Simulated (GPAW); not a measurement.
# PbS (Galena) (Fm-3m) in GPAW: a series of runs

One crystal, PbS (Galena), is run at these levels: RPBE, revPBE; tasks: relaxation of cell and atoms.

Everything below comes from runs of GPAW 26.7.0. Logs are shortened: lines on timing, memory, paths and dates and some standing lists are left out, and cuts for length are marked. The log counts tension as positive stress, the text compression.

### 1 The structure

Symmetry: Fm-3m, No. 225, cubic system. The conventional cell has a = 5.931 Å, b = 5.931 Å, c = 5.931 Å, α = 90.00°, β = 90.00°, γ = 90.00°. Pb (site symmetry m-3m) has 6 S at 2.97 Å as nearest neighbours. S (site symmetry m-3m) has 6 Pb at 2.97 Å as nearest neighbours.

### 2 Relaxation of cell and atoms, RPBE, target pressure 2 GPa, at which the enthalpy is minimised

run.py

```python
from ase import Atoms
from ase.filters import FrechetCellFilter
from ase.io import write
from ase.optimize import LBFGS
from ase.units import GPa
from gpaw import GPAW, PW

atoms = Atoms(['Pb', 'S'],
              cell=[[0.0, 2.96575, 2.96575],
                    [2.96575, 0.0, 2.96575],
                    [2.96575, 2.96575, 0.0]],
              scaled_positions=[[0.0, 0.0, 0.0],
                                [0.5, 0.5, 0.5]],
              pbc=True)

calc = GPAW(mode=PW(600),
            xc='RPBE',
            kpts={'size': (8, 8, 8), 'gamma': True},
            occupations={'name': 'fermi-dirac', 'width': 0.05},
            nbands=19,
            convergence={'density': 1e-05, 'forces': 0.0001},
            maxiter=150,
            txt='gpaw.txt')
atoms.calc = calc
opt = LBFGS(FrechetCellFilter(atoms, scalar_pressure=2 * GPa), trajectory='relax.traj', logfile='-')
done = opt.run(fmax=0.01, steps=60)
calc.write('gs.gpw')
write('result.traj', atoms)
print('Converged:', done)
print('Cell:', atoms.cell.cellpar().round(4))
print('Volume:', round(atoms.get_volume(), 4))
print(atoms.get_scaled_positions().round(5))
```

Potentials or basis: the program's PAW data sets (release 1.2.1) made for this functional, pw.

Command:

```console
$ OMP_NUM_THREADS=1 python run.py
```

gpaw.txt:

```text
__  _  _
 | _ |_)|_||  |
 |__||  | ||/\| - 26.7.0

Input parameters:
  mode=PW(ecut=600.0),
  convergence={'density': 1e-05, 'forces': 0.0001},
  kpts=MonkhorstPack(size=(8, 8, 8), gamma=True),
  maxiter=150,
  nbands=19,
  occupations=Occupations(name='fermi-dirac', width=0.05),
  xc=XC(name='RPBE')

Diagonalizing LCAO Hamiltonian
Converting LCAO to pw mode

                S

       Pb

Atoms  # Å, Bohr magnetons
|   | symbol |        x |        y |        z |    initial magnetic moments |
|---|--------|----------|----------|----------|-----------------------------|
| 0 |     Pb | 0.000000 | 0.000000 | 0.000000 | ( 0.0000,  0.0000,  0.0000) |
| 1 |      S | 2.965750 | 2.965750 | 2.965750 | ( 0.0000,  0.0000,  0.0000) |

Unit cell  # Å
| periodic |        x |        y |        z |  lengths |    angles |
|----------|----------|----------|----------|----------|-----------|
|      yes | 0.000000 | 2.965750 | 2.965750 | 4.194204 | 60.000000 |
|      yes | 2.965750 | 0.000000 | 2.965750 | 4.194204 | 60.000000 |
|      yes | 2.965750 | 2.965750 | 0.000000 | 4.194204 | 60.000000 |

Number of symmetries: 48
Symmetry operations  # r_c * U_cc + t_c -> r_c
|    | kind |            matrix            |
|----|------|------------------------------|
|  0 |  σ   |  1, 0, 0,  1, 0,-1,  1,-1, 0 |
|  1 |  C2  |  1, 0, 0,  1,-1, 0,  1, 0,-1 |
|  2 |  E   |  1, 0, 0,  0, 1, 0,  0, 0, 1 |
|  3 |  σ   |  1, 0, 0,  0, 0, 1,  0, 1, 0 |
|  4 |  C4  |  1, 0,-1,  1, 0, 0,  1,-1, 0 |
|  5 |  S6  |  1, 0,-1,  1,-1, 0,  1, 0, 0 |
|  6 |  σ   |  1, 0,-1,  0, 1,-1,  0, 0,-1 |
|  7 |  C3  |  1, 0,-1,  0, 0,-1,  0, 1,-1 |
|  8 |  S6  |  1,-1, 0,  1, 0, 0,  1, 0,-1 |
|  9 |  C4  |  1,-1, 0,  1, 0,-1,  1, 0, 0 |
| 10 |  C3  |  1,-1, 0,  0,-1, 1,  0,-1, 0 |
| 11 |  σ   |  1,-1, 0,  0,-1, 0,  0,-1, 1 |
| 12 |  σ   |  0, 1, 0,  1, 0, 0,  0, 0, 1 |
| 13 |  C4  |  0, 1, 0,  0, 1,-1, -1, 1, 0 |
| 14 |  C3  |  0, 1, 0,  0, 0, 1,  1, 0, 0 |
| 15 |  S6  |  0, 1, 0, -1, 1, 0,  0, 1,-1 |
| 16 |  C2  |  0, 1,-1,  1, 0,-1,  0, 0,-1 |
| 17 |  σ   |  0, 1,-1,  0, 1, 0, -1, 1, 0 |
| 18 |  S4  |  0, 1,-1,  0, 0,-1,  1, 0,-1 |
| 19 |  C4  |  0, 1,-1, -1, 1, 0,  0, 1, 0 |
| 20 |  C3  |  0, 0, 1,  1, 0, 0,  0, 1, 0 |
| 21 |  σ   |  0, 0, 1,  0, 1, 0,  1, 0, 0 |
| 22 |  S6  |  0, 0, 1,  0,-1, 1, -1, 0, 1 |
| 23 |  C4  |  0, 0, 1, -1, 0, 1,  0,-1, 1 |
| 24 |  S4  |  0, 0,-1,  1, 0,-1,  0, 1,-1 |
| 25 |  C3  |  0, 0,-1,  0, 1,-1,  1, 0,-1 |
| 26 |  C2  |  0, 0,-1,  0,-1, 0, -1, 0, 0 |
| 27 |  S6  |  0, 0,-1, -1, 0, 0,  0,-1, 0 |
| 28 |  S4  |  0,-1, 1,  1,-1, 0,  0,-1, 0 |
| 29 |  C4  |  0,-1, 1,  0, 0, 1, -1, 0, 1 |
| 30 |  C2  |  0,-1, 1,  0,-1, 0,  1,-1, 0 |
| 31 |  σ   |  0,-1, 1, -1, 0, 1,  0, 0, 1 |
| 32 |  C3  |  0,-1, 0,  1,-1, 0,  0,-1, 1 |
| 33 |  S6  |  0,-1, 0,  0, 0,-1, -1, 0, 0 |
[... 186 lines left out ...]
|          2 |       -10.527 |     2.000 |
|          3 |       -10.513 |     2.000 |
|          4 |       -10.513 |     2.000 |
|          5 |        -7.231 |     2.000 |
|          6 |         0.418 |     2.000 |
|          7 |         4.161 |     2.000 |
[... 9 lines left out ...]
|         17 |        15.417 |     0.000 |
|         18 |        15.417 |     0.000 |

Gap: 0.402 eV
Transition (v -> c):
  (s=0, k=28, n=9, [0.50, 0.50, 0.50]) -> (s=0, k=28, n=10, [0.50, 0.50, 0.50])
No difference between direct/indirect transitions

Stress tensor  # eV/Ang^3
|         x |         y |         z |
|-----------|-----------|-----------|
| -0.024657 |  0.000000 |  0.000000 |
|  0.000000 | -0.024657 | -0.000000 |
|  0.000000 | -0.000000 | -0.024657 |

Forces  # eV/Ang
|        x |        y |        z |
|----------|----------|----------|
|  0.00000 | -0.00000 | -0.00000 |  # Pb   0
| -0.00000 |  0.00000 |  0.00000 |  # S    1

Interpolating wave functions to new cell

                S

       Pb

Atoms  # Å, Bohr magnetons
|   | symbol |        x |         y |         z |    initial magnetic moments |
|---|--------|----------|-----------|-----------|-----------------------------|
| 0 |     Pb | 0.000000 | -0.000000 | -0.000000 | ( 0.0000,  0.0000,  0.0000) |
| 1 |      S | 2.972485 |  2.972485 |  2.972485 | ( 0.0000,  0.0000,  0.0000) |

Unit cell  # Å
| periodic |        x |        y |        z |  lengths |    angles |
|----------|----------|----------|----------|----------|-----------|
|      yes | 0.000000 | 2.972485 | 2.972485 | 4.203729 | 60.000000 |
|      yes | 2.972485 | 0.000000 | 2.972485 | 4.203729 | 60.000000 |
|      yes | 2.972485 | 2.972485 | 0.000000 | 4.203729 | 60.000000 |

Number of symmetries: 48
Symmetry operations  # r_c * U_cc + t_c -> r_c
|    | kind |            matrix            |
|----|------|------------------------------|
|  0 |  σ   |  1, 0, 0,  1, 0,-1,  1,-1, 0 |
|  1 |  C2  |  1, 0, 0,  1,-1, 0,  1, 0,-1 |
|  2 |  E   |  1, 0, 0,  0, 1, 0,  0, 0, 1 |
|  3 |  σ   |  1, 0, 0,  0, 0, 1,  0, 1, 0 |
|  4 |  C4  |  1, 0,-1,  1, 0, 0,  1,-1, 0 |
|  5 |  S6  |  1, 0,-1,  1,-1, 0,  1, 0, 0 |
|  6 |  σ   |  1, 0,-1,  0, 1,-1,  0, 0,-1 |
|  7 |  C3  |  1, 0,-1,  0, 0,-1,  0, 1,-1 |
|  8 |  S6  |  1,-1, 0,  1, 0, 0,  1, 0,-1 |
|  9 |  C4  |  1,-1, 0,  1, 0,-1,  1, 0, 0 |
| 10 |  C3  |  1,-1, 0,  0,-1, 1,  0,-1, 0 |
| 11 |  σ   |  1,-1, 0,  0,-1, 0,  0,-1, 1 |
| 12 |  σ   |  0, 1, 0,  1, 0, 0,  0, 0, 1 |
| 13 |  C4  |  0, 1, 0,  0, 1,-1, -1, 1, 0 |
| 14 |  C3  |  0, 1, 0,  0, 0, 1,  1, 0, 0 |
| 15 |  S6  |  0, 1, 0, -1, 1, 0,  0, 1,-1 |
| 16 |  C2  |  0, 1,-1,  1, 0,-1,  0, 0,-1 |
| 17 |  σ   |  0, 1,-1,  0, 1, 0, -1, 1, 0 |
| 18 |  S4  |  0, 1,-1,  0, 0,-1,  1, 0,-1 |
| 19 |  C4  |  0, 1,-1, -1, 1, 0,  0, 1, 0 |
| 20 |  C3  |  0, 0, 1,  1, 0, 0,  0, 1, 0 |
| 21 |  σ   |  0, 0, 1,  0, 1, 0,  1, 0, 0 |
| 22 |  S6  |  0, 0, 1,  0,-1, 1, -1, 0, 1 |
| 23 |  C4  |  0, 0, 1, -1, 0, 1,  0,-1, 1 |
| 24 |  S4  |  0, 0,-1,  1, 0,-1,  0, 1,-1 |
| 25 |  C3  |  0, 0,-1,  0, 1,-1,  1, 0,-1 |
| 26 |  C2  |  0, 0,-1,  0,-1, 0, -1, 0, 0 |
| 27 |  S6  |  0, 0,-1, -1, 0, 0,  0,-1, 0 |
| 28 |  S4  |  0,-1, 1,  1,-1, 0,  0,-1, 0 |
| 29 |  C4  |  0,-1, 1,  0, 0, 1, -1, 0, 1 |
| 30 |  C2  |  0,-1, 1,  0,-1, 0,  1,-1, 0 |
| 31 |  σ   |  0,-1, 1, -1, 0, 1,  0, 0, 1 |
| 32 |  C3  |  0,-1, 0,  1,-1, 0,  0,-1, 1 |
| 33 |  S6  |  0,-1, 0,  0, 0,-1, -1, 0, 0 |
[... 184 lines left out ...]
|          2 |       -10.608 |     2.000 |
|          3 |       -10.594 |     2.000 |
|          4 |       -10.594 |     2.000 |
|          5 |        -7.261 |     2.000 |
|          6 |         0.314 |     2.000 |
|          7 |         4.104 |     2.000 |
[... 9 lines left out ...]
|         17 |        15.330 |     0.000 |
|         18 |        15.330 |     0.000 |

Gap: 0.428 eV
Transition (v -> c):
  (s=0, k=28, n=9, [0.50, 0.50, 0.50]) -> (s=0, k=28, n=10, [0.50, 0.50, 0.50])
No difference between direct/indirect transitions

Stress tensor  # eV/Ang^3
|         x |         y |         z |
|-----------|-----------|-----------|
| -0.021989 | -0.000000 |  0.000000 |
| -0.000000 | -0.021989 |  0.000000 |
|  0.000000 |  0.000000 | -0.021989 |

Forces  # eV/Ang
|       x |        y |        z |
|---------|----------|----------|
| 0.00000 | -0.00000 |  0.00000 |  # Pb   0
| 0.00000 |  0.00000 | -0.00000 |  # S    1

Interpolating wave functions to new cell

                S

       Pb

Atoms  # Å, Bohr magnetons
|   | symbol |        x |         y |         z |    initial magnetic moments |
|---|--------|----------|-----------|-----------|-----------------------------|
| 0 |     Pb | 0.000000 | -0.000000 | -0.000000 | ( 0.0000,  0.0000,  0.0000) |
| 1 |      S | 2.997379 |  2.997379 |  2.997379 | ( 0.0000,  0.0000,  0.0000) |

Unit cell  # Å
| periodic |        x |        y |         z |  lengths |    angles |
|----------|----------|----------|-----------|----------|-----------|
|      yes | 0.000000 | 2.997379 |  2.997379 | 4.238934 | 60.000000 |
|      yes | 2.997379 | 0.000000 |  2.997379 | 4.238934 | 60.000000 |
|      yes | 2.997379 | 2.997379 | -0.000000 | 4.238934 | 60.000000 |

Number of symmetries: 48
Symmetry operations  # r_c * U_cc + t_c -> r_c
|    | kind |            matrix            |
|----|------|------------------------------|
|  0 |  σ   |  1, 0, 0,  1, 0,-1,  1,-1, 0 |
|  1 |  C2  |  1, 0, 0,  1,-1, 0,  1, 0,-1 |
|  2 |  E   |  1, 0, 0,  0, 1, 0,  0, 0, 1 |
|  3 |  σ   |  1, 0, 0,  0, 0, 1,  0, 1, 0 |
|  4 |  C4  |  1, 0,-1,  1, 0, 0,  1,-1, 0 |
|  5 |  S6  |  1, 0,-1,  1,-1, 0,  1, 0, 0 |
|  6 |  σ   |  1, 0,-1,  0, 1,-1,  0, 0,-1 |
|  7 |  C3  |  1, 0,-1,  0, 0,-1,  0, 1,-1 |
|  8 |  S6  |  1,-1, 0,  1, 0, 0,  1, 0,-1 |
|  9 |  C4  |  1,-1, 0,  1, 0,-1,  1, 0, 0 |
| 10 |  C3  |  1,-1, 0,  0,-1, 1,  0,-1, 0 |
| 11 |  σ   |  1,-1, 0,  0,-1, 0,  0,-1, 1 |
| 12 |  σ   |  0, 1, 0,  1, 0, 0,  0, 0, 1 |
| 13 |  C4  |  0, 1, 0,  0, 1,-1, -1, 1, 0 |
| 14 |  C3  |  0, 1, 0,  0, 0, 1,  1, 0, 0 |
| 15 |  S6  |  0, 1, 0, -1, 1, 0,  0, 1,-1 |
| 16 |  C2  |  0, 1,-1,  1, 0,-1,  0, 0,-1 |
| 17 |  σ   |  0, 1,-1,  0, 1, 0, -1, 1, 0 |
| 18 |  S4  |  0, 1,-1,  0, 0,-1,  1, 0,-1 |
| 19 |  C4  |  0, 1,-1, -1, 1, 0,  0, 1, 0 |
| 20 |  C3  |  0, 0, 1,  1, 0, 0,  0, 1, 0 |
| 21 |  σ   |  0, 0, 1,  0, 1, 0,  1, 0, 0 |
| 22 |  S6  |  0, 0, 1,  0,-1, 1, -1, 0, 1 |
| 23 |  C4  |  0, 0, 1, -1, 0, 1,  0,-1, 1 |
| 24 |  S4  |  0, 0,-1,  1, 0,-1,  0, 1,-1 |
| 25 |  C3  |  0, 0,-1,  0, 1,-1,  1, 0,-1 |
| 26 |  C2  |  0, 0,-1,  0,-1, 0, -1, 0, 0 |
| 27 |  S6  |  0, 0,-1, -1, 0, 0,  0,-1, 0 |
| 28 |  S4  |  0,-1, 1,  1,-1, 0,  0,-1, 0 |
| 29 |  C4  |  0,-1, 1,  0, 0, 1, -1, 0, 1 |
| 30 |  C2  |  0,-1, 1,  0,-1, 0,  1,-1, 0 |
| 31 |  σ   |  0,-1, 1, -1, 0, 1,  0, 0, 1 |
| 32 |  C3  |  0,-1, 0,  1,-1, 0,  0,-1, 1 |
| 33 |  S6  |  0,-1, 0,  0, 0,-1, -1, 0, 0 |
[... 185 lines left out ...]
|          2 |       -10.905 |     2.000 |
|          3 |       -10.890 |     2.000 |
|          4 |       -10.890 |     2.000 |
|          5 |        -7.372 |     2.000 |
|          6 |        -0.064 |     2.000 |
|          7 |         3.896 |     2.000 |
[... 9 lines left out ...]
|         17 |        15.012 |     0.000 |
|         18 |        15.012 |     0.000 |

Gap: 0.519 eV
Transition (v -> c):
  (s=0, k=28, n=9, [0.50, 0.50, 0.50]) -> (s=0, k=28, n=10, [0.50, 0.50, 0.50])
No difference between direct/indirect transitions

Stress tensor  # eV/Ang^3
|         x |         y |         z |
|-----------|-----------|-----------|
| -0.012777 |  0.000000 |  0.000000 |
|  0.000000 | -0.012777 |  0.000000 |
|  0.000000 |  0.000000 | -0.012777 |

Forces  # eV/Ang
|       x |       y |        z |
|---------|---------|----------|
| 0.00000 | 0.00000 | -0.00000 |  # Pb   0
| 0.00000 | 0.00000 |  0.00000 |  # S    1

# Writing to gs.gpw (mode='')
```

Run time: 57 s. Hardware: 1 thread of Arm Neoverse V1, shared host; peak memory 0.2 GiB.

What came out:

```
Free energy                                            : -8.3014 eV
Relaxed volume                                         : 26.93 Å³/atom
Relaxed cell                                           : a = 4.239 Å, b = 4.239 Å, c = 4.239 Å, α = 60.00°, β = 60.00°, γ = 60.00°
Space group after relaxing (to 0.05 Å)                 : Fm-3m (No. 225)
Energy change on relaxing (the enthalpy is what falls) : -15.9 meV/atom
Ionic steps                                            : 3
Pressure after relaxing                                : 2.0 GPa
Band gap on the k mesh                                 : 0.52 eV, direct
```

Step by step:
```
step  energy change (eV)  largest force (eV/Å)  pressure (GPa)  volume (Å³)
   1              0.0000                0.0000            3.95        52.17
   2             -0.0084                0.0000            3.52        52.53
   3             -0.0318                0.0000            2.05        53.86
```

Final structure:
```
Pb S
1.0
     0.00000    2.99738    2.99738
     2.99738    0.00000    2.99738
     2.99738    2.99738    0.00000
Pb S
1 1
Direct
  0.00000 0.00000 0.00000
  0.50000 0.50000 0.50000
```

Caveat: the real-space grid changes only in steps as the cell moves; spin-orbit coupling is left out, which as a rule narrows the gap of such compounds by several tenths of an eV.

### 3 Relaxation of cell and atoms, revPBE

run.py, as its differences from that of step 2:

```diff
@@ -3,4 +3,3 @@
 from ase.io import write
-from ase.optimize import LBFGS
-from ase.units import GPa
+from ase.optimize import BFGS
 from gpaw import GPAW, PW
@@ -16,3 +15,3 @@
 calc = GPAW(mode=PW(600),
-            xc='RPBE',
+            xc='revPBE',
             kpts={'size': (8, 8, 8), 'gamma': True},
@@ -24,4 +23,4 @@
 atoms.calc = calc
-opt = LBFGS(FrechetCellFilter(atoms, scalar_pressure=2 * GPa), trajectory='relax.traj', logfile='-')
-done = opt.run(fmax=0.01, steps=60)
+opt = BFGS(FrechetCellFilter(atoms), trajectory='relax.traj', logfile='-')
+done = opt.run(fmax=0.02, steps=40)
 calc.write('gs.gpw')
```

Potentials or basis: the program's PAW data sets (release 1.2.1) made for this functional, pw.

Command:

```console
$ OMP_NUM_THREADS=1 python run.py
```

gpaw.txt:

```text
__  _  _
 | _ |_)|_||  |
 |__||  | ||/\| - 26.7.0

Input parameters:
  mode=PW(ecut=600.0),
  convergence={'density': 1e-05, 'forces': 0.0001},
  kpts=MonkhorstPack(size=(8, 8, 8), gamma=True),
  maxiter=150,
  nbands=19,
  occupations=Occupations(name='fermi-dirac', width=0.05),
  xc=XC(name='revPBE')

Diagonalizing LCAO Hamiltonian
Converting LCAO to pw mode

                S

       Pb

Atoms  # Å, Bohr magnetons
|   | symbol |        x |        y |        z |    initial magnetic moments |
|---|--------|----------|----------|----------|-----------------------------|
| 0 |     Pb | 0.000000 | 0.000000 | 0.000000 | ( 0.0000,  0.0000,  0.0000) |
| 1 |      S | 2.965750 | 2.965750 | 2.965750 | ( 0.0000,  0.0000,  0.0000) |

Unit cell  # Å
[... 826 lines left out ...]
Atoms  # Å, Bohr magnetons
|   | symbol |         x |         y |        z |    initial magnetic moments |
|---|--------|-----------|-----------|----------|-----------------------------|
| 0 |     Pb | -0.000000 | -0.000000 | 0.000000 | ( 0.0000,  0.0000,  0.0000) |
| 1 |      S |  3.026650 |  3.026650 | 3.026650 | ( 0.0000,  0.0000,  0.0000) |

Unit cell  # Å
| periodic |        x |         y |        z |  lengths |    angles |
|----------|----------|-----------|----------|----------|-----------|
|      yes | 0.000000 |  3.026650 | 3.026650 | 4.280330 | 60.000000 |
|      yes | 3.026650 | -0.000000 | 3.026650 | 4.280330 | 60.000000 |
|      yes | 3.026650 |  3.026650 | 0.000000 | 4.280330 | 60.000000 |

Number of symmetries: 48
Symmetry operations  # r_c * U_cc + t_c -> r_c
|    | kind |            matrix            |
|----|------|------------------------------|
|  0 |  σ   |  1, 0, 0,  1, 0,-1,  1,-1, 0 |
|  1 |  C2  |  1, 0, 0,  1,-1, 0,  1, 0,-1 |
|  2 |  E   |  1, 0, 0,  0, 1, 0,  0, 0, 1 |
|  3 |  σ   |  1, 0, 0,  0, 0, 1,  0, 1, 0 |
|  4 |  C4  |  1, 0,-1,  1, 0, 0,  1,-1, 0 |
|  5 |  S6  |  1, 0,-1,  1,-1, 0,  1, 0, 0 |
|  6 |  σ   |  1, 0,-1,  0, 1,-1,  0, 0,-1 |
|  7 |  C3  |  1, 0,-1,  0, 0,-1,  0, 1,-1 |
|  8 |  S6  |  1,-1, 0,  1, 0, 0,  1, 0,-1 |
[... 231 lines left out ...]
Stress tensor  # eV/Ang^3
|         x |         y |         z |
|-----------|-----------|-----------|
| -0.000055 |  0.000000 | -0.000000 |
|  0.000000 | -0.000055 | -0.000000 |
| -0.000000 | -0.000000 | -0.000055 |

Forces  # eV/Ang
|        x |       y |        z |
|----------|---------|----------|
| -0.00000 | 0.00000 | -0.00000 |  # Pb   0
| -0.00000 | 0.00000 | -0.00000 |  # S    1

# Writing to gs.gpw (mode='')
```

Wall time 68 s (1 thread of Arm Neoverse V1, shared host); peak memory 0.23 GiB.

What came out:

| Quantity | Value |
| --- | --- |
| Free energy | -8.3954 eV |
| Relaxed volume | 27.73 Å³/atom |
| Relaxed cell | a = 4.280 Å, b = 4.280 Å, c = 4.280 Å, α = 60.00°, β = 60.00°, γ = 60.00° |
| Space group after relaxing (to 0.05 Å) | Fm-3m (No. 225) |
| Energy gained by relaxing | 17.0 meV/atom |
| Ionic steps | 4 |
| Pressure after relaxing | 0.0 GPa |
| Band gap on the k mesh | 0.59 eV, direct |

The path:
| step | energy change (eV) | largest force (eV/Å) | pressure (GPa) | volume (Å³) |
| --- | --- | --- | --- | --- |
| 1 | 0.0000 | 0.0000 | 3.41 | 52.17 |
| 2 | -0.0120 | 0.0000 | 2.68 | 52.80 |
| 3 | -0.0338 | 0.0000 | 0.16 | 55.29 |
| 4 | -0.0339 | 0.0000 | 0.01 | 55.45 |

Final structure:
```
Pb S
1.0
     0.00000    3.02665    3.02665
     3.02665    0.00000    3.02665
     3.02665    3.02665    0.00000
Pb S
1 1
Direct
  0.00000 0.00000 0.00000
  0.50000 0.50000 0.50000
```

Levels at points of the mesh, in eV from the valence-band top:
```
           k point  band 7  band 8  band 9  band 10  band 11  band 12  band 13  band 14
(0.00, 0.00, 0.00)   -6.03   -1.87   -1.87    -1.87     5.06     5.06     5.06     6.92
(0.50, 0.50, 0.00)   -7.00   -4.65   -3.04    -3.04     4.22     5.43     5.49     5.49
(0.50, 0.50, 0.50)   -8.41   -1.52   -1.52     0.00     0.59     2.11     2.11     8.73
```

Caveat: the real-space grid changes only in steps as the cell moves; spin-orbit coupling is left out, which as a rule narrows the gap of such compounds by several tenths of an eV. revPBE gives volumes clearly too large for solids.
